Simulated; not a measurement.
Input and command of a calculation (plane waves; scalar-relativistic PAW potentials unless the input names others):

```yaml
crystal:
  lattice:
    - [3.6058628441, 0.0, 0.0]
    - [-1.8029314221, 3.1227688256, 0.0]
    - [0.0, 0.0, 5.7703877486]
  atoms:
    - { symbol: Hf, position: [0.0189417272, 0.0138663067, 0.0075040486] }
    - { symbol: S, position: [0.6666666667, 0.3333333333, 0.7476059866] }
    - { symbol: S, position: [0.3333333333, 0.6666666667, 0.2523940134] }
basis:
  ecutwfc: "40.4 Ry"
kpoints:
  mp_grid: { grid: [12, 12, 6] }
hamiltonian:
  xc: pbe
  dispersion: d3bj
scf:
  occupations: { method: gaussian, width: 0.05 }
  initial_density: { chi_scale: 0.0 }
output:
  forces: true
  eigenvalues: true
  stress: true
```

```bash
dft run input.yaml --threads 1 --pin off --max-ram 2560MiB --backend cpu --events-out ev --progress --plain --runs-dir out
```

Abridged log:
```
Basis set: ecut = 549.67000216 eV, 1871 PW (Γ), exchange–correlation on 60×60×90 points (8 copies of the dense FFT grid, shifted against one another)
Bands: 23, of which v1, the nominal top of the filled ones, is band 19 counted from 1 (18 counted from 0)
Symmetry: 1 space group operations
k-points: 436 of 864 (time reversal used)
SCF iter   1: F=—  HF=-17531.986115 eV  |F-HF|=—  |Δ(HF+E_count)|=         —  Δρ=5.36e-2  dr2=2.90e0  ethr=3.10e-3  ⟨swp⟩=5.7  Hψ=41852  notcnv=0
SCF iter   2: F=—  HF=-17531.249064 eV  |F-HF|=—  |Δ(HF+E_count)|=   7.37e-1  Δρ=2.45e-2  dr2=4.50e-1  ethr=3.10e-3  ⟨swp⟩=3.8  Hψ=22982  notcnv=0
SCF iter   3: F=—  HF=-17531.157672 eV  |F-HF|=—  |Δ(HF+E_count)|=   9.14e-2  Δρ=8.66e-3  dr2=4.41e-2  ethr=1.18e-3  ⟨swp⟩=2.0  Hψ=18309  notcnv=0
SCF iter   4: F=—  HF=-17531.140534 eV  |F-HF|=—  |Δ(HF+E_count)|=   1.71e-2  Δρ=4.99e-3  dr2=1.30e-2  ethr=1.16e-4  ⟨swp⟩=2.2  Hψ=20130  notcnv=0
SCF iter   5: F=—  HF=-17531.142692 eV  |F-HF|=—  |Δ(HF+E_count)|=   2.16e-3  Δρ=1.38e-3  dr2=1.26e-3  ethr=3.43e-5  ⟨swp⟩=2.5  Hψ=16215  notcnv=0
SCF iter   6: F=—  HF=-17531.143393 eV  |F-HF|=—  |Δ(HF+E_count)|=   7.00e-4  Δρ=2.75e-4  dr2=7.70e-5  ethr=3.32e-6  ⟨swp⟩=2.3  Hψ=16226  notcnv=0
SCF iter   7: F=—  HF=-17531.143528 eV  |F-HF|=—  |Δ(HF+E_count)|=   1.35e-4  Δρ=7.03e-5  dr2=7.54e-6  ethr=2.03e-7  ⟨swp⟩=2.0  Hψ=18312  notcnv=0
SCF iter   8: F=—  HF=-17531.143540 eV  |F-HF|=—  |Δ(HF+E_count)|=   1.19e-5  Δρ=2.16e-5  dr2=4.41e-7  ethr=1.99e-8  ⟨swp⟩=2.0  Hψ=16568  notcnv=0
SCF iter   9: F=-17531.143541 eV  HF=-17531.143541 eV  |F-HF|=3.29e-8  |Δ(HF+E_count)|=   7.92e-7  Δρ=4.93e-6  dr2=2.16e-8  ethr=2.63e-10  ⟨swp⟩=6.9  Hψ=49745  notcnv=0
SCF 1 converged in 9 iterations: F = -17531.143541 eV  dr2 = 2.16e-8
SCF converged after 9 iterations
Free energy (F): -17531.143541 eV
Harris-Foulkes:  -17531.143541 eV  (|F-HF|=3.29e-8)
Internal energy: -17531.143541 eV  (E = F + TS)
E sigma→0 (E₀):  -17531.143541 eV
Fermi energy:    10.083692 eV
  E_disp       = -1.022173  (pairwise vdW)
--- Forces (eV/Å), atoms counted from 1 ---
  atom   1  Hf    -0.17423213    -0.18242111    -0.70215283
  atom   2  S      0.07552843     0.05934711     0.32171555
  atom   3  S      0.09870518     0.12307549     0.38044985
--- Stress (GPa, compression-positive) ---
        0.003560      -0.138439       0.064456
       -0.138439       0.386604       0.215035
        0.064456       0.215035       0.111850
  P = ⅓ Tr σ = 0.1673 GPa (1.673 kbar)
```

Apart from outputs and empty bands, the input differs from a reference run on usual settings in scf.initial_density.chi_scale: not typed → 0.0; basis.ecutwfc: 420 → "40.4 Ry". The reference, at the same geometry (not necessarily relaxed), gave pressure 0.17 GPa, largest force 0.746 eV/Å, gap on the mesh 0.88 eV. This run converged in 9 SCF iterations (reference: 7) with an energy at zero smearing 0.66 meV/atom below the reference's, pressure 0.17 GPa, largest force 0.746 eV/Å, gap on the mesh 0.88 eV.

It took 25 s on 1 thread of AMD EPYC 9R45 96-Core Processor (Zen 5), on a shared host, peak memory 0.96 GiB.